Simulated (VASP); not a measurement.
**Ba3Al5: electric field gradients with PBE**

Ba3Al5:

```xyz
16
Lattice="6.0753 0.0000 0.0000 -3.0376 5.2614 0.0000 0.0000 0.0000 14.8116" Properties=species:S:1:pos:R:3 pbc="T T T"
Ba    0.0000    0.0000    7.4058
Ba    0.0000    0.0000    0.0000
Ba    0.0000    3.5076   12.9452
Ba    3.0376    1.7538    5.5394
Ba    3.0376    1.7538    1.8664
Ba    0.0000    3.5076    9.2721
Al    3.0376    3.6318   11.1087
Al   -1.6264    4.4466    3.7029
Al    1.6264    4.4466    3.7029
Al    1.4113    0.8148   11.1087
Al    4.6640    0.8148   11.1087
Al    0.0000    1.6296    3.7029
Al    0.0000    3.5076    1.7352
Al    3.0376    1.7538    9.1410
Al    3.0376    1.7538   13.0764
Al    0.0000    3.5076    5.6706
```

The cell comes from a database or a generator and needn't be the stable form of this composition.

| Quantity | Value |
| --- | --- |
| Program | VASP 6.6.1 |
| Task | electric field gradients |
| Functional | PBE |
| Potentials or basis | VASP PAW PBE potentials, release 64 (Ba_sv, Al) |
| Cutoff | 520 eV |
| k mesh | 6 × 6 × 2 |
| Occupations | fermi-dirac, width 0.05 eV |
| Spin | no spin polarisation |
| Dipole correction | no |
| Further INCAR settings | ALGO = Normal; EDIFF = 1e-08; NBANDS = 59 |

```yaml
Pressure: 0.0 GPa
Largest_force: 0.128 eV/Å
Band_gap_on_the_k_mesh: none (metal or under the smearing width)
```

Forces on the atoms (eV/Å):
```
Ba   0.000  0.000  0.000
Ba   0.000  0.000  0.000
Ba   0.000  0.000  0.031
Ba   0.000  0.000  0.031
Ba   0.000  0.000 -0.031
Ba   0.000  0.000 -0.031
Al   0.000  0.064  0.000
Al  -0.055  0.032  0.000
Al   0.055  0.032  0.000
Al  -0.055 -0.032  0.000
Al   0.055 -0.032  0.000
Al   0.000 -0.064  0.000
Al   0.000  0.000 -0.128
Al   0.000  0.000 -0.128
Al   0.000  0.000  0.128
Al   0.000  0.000  0.128
```

Levels at points of the mesh, in eV from the Fermi level:
| k point | band 41 | band 42 | band 43 | band 44 | band 45 | band 46 | band 47 | band 48 | band 49 | band 50 |
| --- | --- | --- | --- | --- | --- | --- | --- | --- | --- | --- |
| (0.00, 0.00, 0.00) | -1.27 | -1.27 | -1.08 | -0.87 | -0.87 | 0.17 | 0.17 | 0.30 | 0.68 | 0.71 |
| (0.50, 0.00, 0.00) | -0.40 | -0.33 | -0.25 | -0.03 | -0.01 | 0.61 | 0.69 | 0.81 | 0.82 | 1.15 |
| (0.00, 0.00, 0.50) | -1.11 | -1.11 | -1.11 | -1.11 | -0.68 | -0.68 | 0.48 | 0.48 | 0.48 | 0.48 |
| (0.50, 0.00, 0.50) | -0.44 | -0.44 | -0.16 | -0.16 | 0.24 | 0.24 | 0.61 | 0.61 | 0.72 | 0.72 |

Electric field gradients, principal values (V/Å²):
| atom | Vxx | Vyy | Vzz |
| --- | --- | --- | --- |
| 1 Ba | 19.520 | 19.521 | -39.041 |
| 2 Ba | 19.520 | 19.521 | -39.041 |
| 3 Ba | -19.491 | -19.492 | 38.983 |
| 4 Ba | -19.491 | -19.492 | 38.983 |
| 5 Ba | -19.491 | -19.492 | 38.983 |
| 6 Ba | -19.491 | -19.492 | 38.983 |
| 7 Al | -1.024 | -4.416 | 5.440 |
| 8 Al | -1.024 | -4.416 | 5.440 |
| 9 Al | -1.024 | -4.416 | 5.440 |
| 10 Al | -1.024 | -4.416 | 5.440 |
| 11 Al | -1.024 | -4.416 | 5.440 |
| 12 Al | -1.024 | -4.416 | 5.440 |
| 13 Al | 2.091 | 2.091 | -4.182 |
| 14 Al | 2.091 | 2.091 | -4.182 |
| 15 Al | 2.091 | 2.091 | -4.182 |
| 16 Al | 2.091 | 2.091 | -4.182 |

It took 11 min on 1 thread of Intel(R) Xeon(R) Platinum 8375C CPU @ 2.90GHz (Ice Lake), with other jobs on the host, peak memory 0.71 GiB.

The run has no spin-orbit coupling, so splittings on Ba are missing.
